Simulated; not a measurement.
# Energy ranking of MgF2 structures

Method: DFT PBE, scalar-relativistic, plane waves, PAW. All cells share a 420 eV cutoff and Γ-centred k meshes spaced at most 0.3 Å⁻¹ (0.19 for metals, 2π included).

All energies are static (0 K, no zero-point motion). Larger cells and other orderings weren't all tried, so the list isn't exhaustive. No dispersion correction is applied, so the spacing between layers, chains or molecules is poorly fixed, and with it the volume and density (MgF2 I4/mmm). No run is spin-polarised.

```csv
#,started from,space group,atoms,V (Å³/atom),ΔE (meV/atom),gap on mesh (eV)
1,database cell,P4_2/mnm (No. 136),6,11.4,0,6.83
2,database cell,Pa-3 (No. 205),12,10.5,67,6.72
3,tetragonal zirconia type,P4_2/nmc (No. 137),6,11.3,106,6.57
4,"MoSi2 (C11b) type, changed",I4/mmm (No. 139),3,12.3,604,5.40
5,sites of a reported Li2Pt cell,P6/mmm (No. 191),3,10.9,1382,1.06
```

The lowest structure: Space group P4_2/mnm (No. 136), tetragonal, a = 4.697 Å, c = 3.094 Å. Mg is coordinated by 6 F at 2.02 Å; F is coordinated by 3 Mg at 2.02 Å. Its energy against the elements is -3.522 eV/atom. Energies over the elements count from the lowest elemental structures computed at the same level (F₂ as a molecule), with no empirical corrections.

```
Mg F
1.0
     4.69730    0.00000    0.00000
     0.00000    4.69730    0.00000
     0.00000    0.00000    3.09360
Mg F
2 4
Direct
  0.00000 0.00000 0.00000
  0.50000 0.50000 0.50000
  0.69642 0.30358 0.00000
  0.30358 0.69642 0.00000
  0.19642 0.19642 0.50000
  0.80358 0.80358 0.50000
```

The second: Space group Pa-3 (No. 205), cubic, a = 5.015 Å. Mg has 6 F at 2.05 Å; around F lie 3 Mg at 2.05 Å.

Problem. Which structure would take over first under pressure, if all were incompressible?

Solution. Number 2, Pa-3 (No. 205), has the least ΔE/ΔV: 67 meV/atom over 11.38 − 10.51 Å³/atom, about 12 GPa. This crude estimate ignores compression.

Time and hardware: 15 of the runs behind this (inputs of 2 to 12 atoms) took 3.8 to 73 s of wall time each (median 22 s), on one thread of various Arm Neoverse and Intel Xeon processors (where recorded). For example: PBE relaxation (2 atoms), 25 s; PBE cell relaxation (12 runs, 2 to 12 atoms), 5.2 to 73 s each. Launch command of the longest: `dft run input.yaml --threads 1 --pin off --max-ram 2560MiB --backend cpu --events-out ev --progress --plain --runs-dir out`. This isn't a like-for-like benchmark. Some hosts were shared, and the program was a development build.
